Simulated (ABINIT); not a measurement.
AlP:

```
CELL_PARAMETERS angstrom
3.86348 0.00000 0.00000
-1.93174 3.34587 0.00000
0.00000 0.00000 6.34144
ATOMIC_POSITIONS crystal
P 0.66667 0.33333 0.87493
P 0.33333 0.66667 0.37493
Al 0.66667 0.33333 0.50007
Al 0.33333 0.66667 0.00007
```

Measurements of this composition are mostly on another form, of space group No. 216.

Base run:

```yaml
Program: ABINIT 10.8.3 (patched build)
Functional: PBE
Potentials_or_basis: JTH PAW PBE v2.0
Cutoff: 544 eV
k_mesh: 8 × 8 × 4
Occupations: fermi-dirac, width 0.05 eV
Spin: no spin polarisation
```

Its results: band gap on the k mesh 1.94 eV, indirect (least direct gap 2.41 eV); pressure 1.6 GPa.

Question: The run is repeated on the same cell with these changes: functional from PBE to PBEsol. What comes out?

Answer: Band gap on the k mesh 1.82 eV, indirect (least direct gap 2.32 eV); pressure 0.1 GPa.

PBEsol binds more tightly than PBE, so the same cell stands under less pressure.

Caveats: the PAW data sets were made with another functional, which shifts forces and pressure a little (some runs).

Wall time of the runs with 4 atoms in the input: PBE single point, 32 s; PBEsol band structure, 79 s. They ran on one thread of Intel Xeon Platinum 8259CL (Skylake/Cascade Lake). Launch command: `abinit run.abi > log 2>&1`. The times give a sense of scale, and aren't a controlled comparison. The hosts were shared with other jobs.
